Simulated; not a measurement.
## YAgW2O8: Field gradients at the nuclei

The cell is a computed structure from the Materials Project (it need not be an observed phase), taken as it stands.

Space group C2/m (No. 12); a = 10.0954, b = 10.8415, c = 7.3298 Å, β = 127.09°.

```
site  Wyckoff  site symmetry       x       y       z
   Y       4g              2  0.5000  0.1987  0.0000
  Ag       4i              m  0.6831  0.0000  0.5174
  W5       4i              m  0.2115  0.0000  0.9688
  W7       4h              2  0.5000  0.3355  0.5000
  O9       8j              1  0.2274  0.1254  0.7567
 O13       8j              1  0.4520  0.2332  0.6481
 O17       8j              1  0.8287  0.8699  0.9133
 O21       4i              m  0.9782  0.0000  0.6583
 O23       4i              m  0.5560  0.0000  0.8641
```

One atom of each set is listed; the run and its k-mesh use a cell of 24 atoms with edges of 7.41, 7.41, 7.33 Å.

Method: Kohn–Sham DFT, PBE, plane waves and PAW, scalar-relativistic, 420 eV cutoff, Γ-centred 3×3×4 k-points, Fermi–Dirac smearing 0.02 eV.

Conventions: |V_zz| ≥ |V_yy| ≥ |V_xx|, η = (V_xx − V_yy)/V_zz, C_Q = eQV_zz/h.

17O: I = 5/2, Q = -25.58 mb. Quadrupole moments are those of Pyykkö's year-2017 table.

Q: Give the quadrupolar parameters of the distinct sites.

A: 

```
site  atoms                                                    first shell  V_zz (10²¹ V/m²)     η  C_Q (MHz)
   Y      2                                             8 O at 2.34–2.58 Å             -4.31  0.24          –
  Ag      2                                             8 O at 2.35–2.98 Å             -6.08  0.40          –
  W5      2                                             6 O at 1.82–2.14 Å              20.2  0.18          –
  W7      2                                             6 O at 1.81–2.21 Å             15.45  0.43          –
  O9      4         2 W at 1.94–2.14 Å, 1 Y at 2.34 Å; also 1 Ag at 2.98 Å             -3.71  0.52       2.30
 O13      4  1 W at 1.81 Å, 1 Y at 2.35 Å, angle 143°; also 1 Ag at 2.78 Å             -1.14  0.52      0.705
 O17      4  1 W at 1.82 Å, 1 Y at 2.35 Å, angle 145°; also 1 Ag at 2.73 Å              2.14  0.71      -1.32
 O21      2                             3 W at 2.06–2.21 Å, 1 Ag at 2.50 Å             -2.72  0.66       1.69
 O23      2              1 W at 1.88 Å, 1 Ag at 2.35 Å; also 2 Y at 2.58 Å              3.51  0.57      -2.17
```

At O23 V_zz runs parallel to the line that joins its two neighbours (within 8°).

Y, Ag, W have no stable isotope with a ground-state quadrupole moment in the table, so no C_Q is given.

At this cell the PBE pressure is -5 GPa, so with PBE the cell would shrink if it were relaxed. The entry's cell may itself be off. The largest force is 1.0 eV/Å, so the atoms aren't at the calculated equilibrium and relaxing them would move these values. Without spin–orbit coupling the gradients at and beside W can be off by some per cent, at some sites by more.

Run time: the run behind this (24 atoms in its input) took 72 s of wall time on one thread of Arm Neoverse V1. Command: `dft run input.yaml --threads 1 --pin off --max-ram 2560MiB --backend cpu --events-out ev --progress --plain --runs-dir out`. The host was shared, so the time is rough. The program was a development build.
